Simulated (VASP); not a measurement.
The system is MgAl2C2.

```
CELL_PARAMETERS angstrom
3.37700 0.00000 0.00000
-1.68850 2.92457 0.00000
0.00000 0.00000 5.81700
ATOMIC_POSITIONS crystal
Al 0.66667 0.33333 0.62270
Al 0.33333 0.66667 0.37730
Mg 0.00000 0.00000 0.00000
C 0.66667 0.33333 0.26540
C 0.33333 0.66667 0.73460
```

Base run:

```yaml
Program: VASP 6.6.1
Functional: PBEsol
Potentials_or_basis: VASP PAW PBE potentials, release 64 (Al, Mg, C)
Cutoff: 520 eV
k_mesh: 7 × 7 × 4
Occupations: fermi-dirac, width 0.05 eV
Spin: no spin polarisation
```

Its results: band gap on the k mesh 1.58 eV, indirect (least direct gap 2.49 eV); pressure 0.6 GPa; largest force 3.058 eV/Å.

After a change of settings the same cell gave: band gap on the k mesh 1.66 eV, indirect (least direct gap 2.57 eV); pressure 5.1 GPa; largest force 3.089 eV/Å. Which change was it?
A. functional from PBEsol to PBE
B. functional from PBEsol to revPBE
C. functional from PBEsol to BLYP
D. functional from PBEsol to AM05

B.

revPBE binds less tightly than PBEsol, so the same cell stands under more pressure.

Caveats: the PAW data sets were made with another functional, which shifts forces and pressure a little.

Cost: 12 timed runs behind this (inputs of 5 atoms) needed 52 s to 4.4 min of wall time each (median 70 s), on one MPI rank of Intel Xeon Platinum 8488C (Sapphire Rapids). Of these: PBE band structure, 54 s; PBEsol band structure, 54 s; AM05 band structure, 69 s; BLYP band structure, 87 s. This isn't a like-for-like benchmark. The hosts were shared with other jobs.
